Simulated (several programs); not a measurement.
## What each method gives for ZnO2H2 (P-3m1)

ZnO2H2 (P-3m1) from a database of computed structures, relaxed with r2SCAN+rVV10 in the unnamed code, was computed with several methods. It is trigonal, P-3m1 (No. 164); a = 3.174 Å, c = 4.524 Å in the conventional setting, 7.90 Å³ an atom. Zn is surrounded by 6 O at 2.10 Å; H is surrounded by 1 O at 0.96 Å; O is surrounded by 1 H at 0.96 Å and 3 Zn at 2.10 Å. Spin-unpolarised throughout; all numbers are computed.

```
Zn H O
1.0
     2.74882   -1.58724    0.03936
     2.74882    1.58724    0.03936
    -0.06464    0.00000    4.52390
Zn H O
1 2 2
Direct
  0.07207 0.92793 0.00000
  0.73874 0.59461 0.44143
  0.40539 0.26126 0.55857
  0.73874 0.59461 0.22821
  0.40539 0.26126 0.77179
```

Gaps and times are for a single point on this cell; volume and bulk modulus come from each method's own relaxation or energy curve at fixed shape, which is too stiff where a cell has free coordinates or axes. Times are rough, from shared hosts (Arm Neoverse V2; Intel Xeon Processor @ 2.50GHz). A double dagger marks a value from a curve with shape and coordinates held. PM6 (MOPAC), PM7 (MOPAC), GFN1-xTB (tblite), GFN2-xTB (tblite) treat a cluster of cells at its zone centre, which samples few k points: where these miss a band edge, the gap comes out too large for that reason alone. Gaps from k meshes are read at a limited set of points (mesh, symmetry points, PBE's band edges), so each method's own least gap may be somewhat smaller. xTB and the PM methods were fitted mostly to molecules, and can miss a solid's gap by electronvolts. Minimal bases can be far off for gaps. Curves at held shape can't give the bulk modulus of a layered or molecular crystal, so none is listed. GLLB-SC's gap includes the derivative discontinuity. d marks a direct gap, i an indirect one (no mark: not told apart), a dash a value that wasn't computed or didn't pass its checks.

```
                          method              kind  gap (eV)  own volume (Å³/atom)  bulk modulus (GPa)  atoms computed  processor time
                      PBE-D3(BJ)         semilocal         –                  8.16                   –               5               –
                    r2SCAN+rVV10         semilocal         –                  7.90                   –               5               –
                          PBE-D4         semilocal         –                  8.18                   –               5               –
light PBE (260 eV, its own mesh)  light plane-wave    2.58 i                     –                   –               5          0.92 s
 non-self-consistent DFTB (CP2K)     tight binding    6.84 i                     –                   –               5               –
               GFN1-xTB (tblite)     tight binding      2.30                     –                   –         cluster               –
                             PBE         semilocal    2.61 i                     –                   –               5               –
               GFN2-xTB (tblite)     tight binding      1.98                 7.65‡                   –         cluster               –
                  PBE/SZV (CP2K)       small basis    3.10 i                     –                   –               5               –
                  GLLB-SC (GPAW)   model potential      4.83                     –                   –               5               –
                     PM7 (MOPAC)    semi-empirical      3.07                     –                   –         cluster               –
                          r2SCAN         semilocal    3.20 i                     –                   –               5               –
                     PM6 (MOPAC)    semi-empirical      3.05                     –                   –         cluster               –
                 PBE/DZVP (CP2K)       small basis    2.67 i                 8.36‡                   –               5               –
                             LDA         semilocal    2.45 i                     –                   –               5               –
                           HSE06            hybrid    4.56 i                     –                   –               5               –
                    Hartree-Fock    exact exchange   13.98 i                     –                   –               5               –
                            PBE0            hybrid    5.29 i                     –                   –               5               –
                        DDH-PBE0            hybrid    5.80 i                     –                   –               5               –
```

Against HSE06 (4.56 eV) the nearest gap at the points sampled is that of GLLB-SC (GPAW) (+0.27 eV) and the farthest that of Hartree-Fock (+9.42 eV). HSE06 is only a yardstick of convenience: for gaps this wide it usually falls short of measured ones, so a larger value can be the better one.

Runs without a result: non-self-consistent DFTB (CP2K) (relaxation).
